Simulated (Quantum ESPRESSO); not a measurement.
TlCl:

```
Tl Cl
1.0
     0.00000    3.21955    3.21955
     3.21955    0.00000    3.21955
     3.21955    3.21955    0.00000
Tl Cl
1 1
Direct
  0.00000 0.00000 0.00000
  0.50000 0.50000 0.50000
```

The cell comes from a database or a generator and needn't be the stable form of this composition.

| Quantity | Value |
| --- | --- |
| Program | Quantum ESPRESSO 7.5 |
| Task | single point |
| Functional | PBE |
| Potentials or basis | SSSP 1.3 efficiency PBE |
| Cutoff | 748 eV |
| Density cutoff | 5987 eV |
| k mesh | 7 × 7 × 7 |
| Occupations | fermi-dirac, width 0.05 eV |
| Spin | no spin polarisation |

On this cell: pressure 0.7 GPa; largest force zero by symmetry; band gap on the k mesh 2.72 eV, direct.

The same run follows on a disturbed copy (atoms moved at random, drawn with an rms of 0.05 Å):

```xyz
2
Lattice="0.0000 3.2196 3.2196 3.2196 0.0000 3.2196 3.2196 3.2196 0.0000" Properties=species:S:1:pos:R:3 pbc="T T T"
Tl   -0.0150   -0.0442    0.0206
Cl    3.2113    3.2214    3.2508
```

What changes?

The energy moves by +0.3 meV/atom; pressure 0.7 GPa; largest force 0.029 eV/Å; band gap on the k mesh 2.73 eV, direct.

Forces on the atoms (eV/Å):
```
Tl   0.004  0.028  0.006
Cl  -0.004 -0.028 -0.006
```

Caveats: spin-orbit coupling is left out, which as a rule narrows the gap of such compounds by several tenths of an eV; an odd mesh through Γ misses points on the zone boundary, where band edges often lie.

Cost: of two timed runs behind this (PBE single point; inputs of 2 atoms), the shorter took 44 s of wall time and the longer 4.2 min, on one thread of Arm Neoverse V1. Launch command: `OMP_NUM_THREADS=1 pw.x -in pw.in > pw.out`. The hosts were shared with other jobs, which can slow a run.
